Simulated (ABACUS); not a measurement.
The system is CeSb.

```
CELL_PARAMETERS angstrom
0.00000 3.19950 3.19950
3.19950 0.00000 3.19950
3.19950 3.19950 0.00000
ATOMIC_POSITIONS crystal
Ce 0.00000 0.00000 0.00000
Sb 0.50000 0.50000 0.50000
```

```yaml
Program: ABACUS 3.10.1
Task: single point
Functional: PBE
Potentials_or_basis: PseudoDojo NC SR 0.4.1 PBE standard, lanthanides 3+ (f in core)
Cutoff: 1102 eV
Density_cutoff: 4408 eV
Basis: plane waves
k_mesh: 7 × 7 × 7
Occupations: fermi-dirac, width 0.05 eV
Spin: collinear spin, ferromagnetic start
Starting_moments: "[1.0, 1.0] μB"
```

On this cell: largest force zero by symmetry; net moment 0.00 μB per cell; band gap on the k mesh none (metal or under the smearing width).

The same run follows on a disturbed copy (atoms moved at random, drawn with an rms of 0.05 Å):

```
CELL_PARAMETERS angstrom
0.00000 3.19950 3.19950
3.19950 0.00000 3.19950
3.19950 3.19950 0.00000
ATOMIC_POSITIONS crystal
Ce 0.01778 0.99657 0.98931
Sb 0.49819 0.50719 0.48494
```

**Question.** What does the disturbed cell give?

**Answer.** The energy (extrapolated to zero smearing) moves by +8.7 meV/atom; largest force 0.405 eV/Å; net moment 0.00 μB per cell; band gap on the k mesh none (metal or under the smearing width).

Forces in eV/Å, atoms in the order of the input:
```
Ce   0.096 -0.368 -0.138
Sb  -0.096  0.368  0.138
```

Caveats: the magnetic or orbital state may not be the lowest; all typed moments are zero, and the program then starts from 1 μB on every atom; spin-orbit coupling is left out, which moves the levels of the heavy elements; the 4f electrons are frozen in the core as for a trivalent ion, so they carry no moment and show no levels.

Of two timed runs behind this (PBE single point; inputs of 2 atoms), the shorter took 26 s of wall time and the longer 3 min, on 4 MPI ranks of Intel Xeon Platinum 8488C (Sapphire Rapids). Launch command: `OMP_NUM_THREADS=1 mpirun -np 4 abacus > log`. The hosts were shared with other jobs.
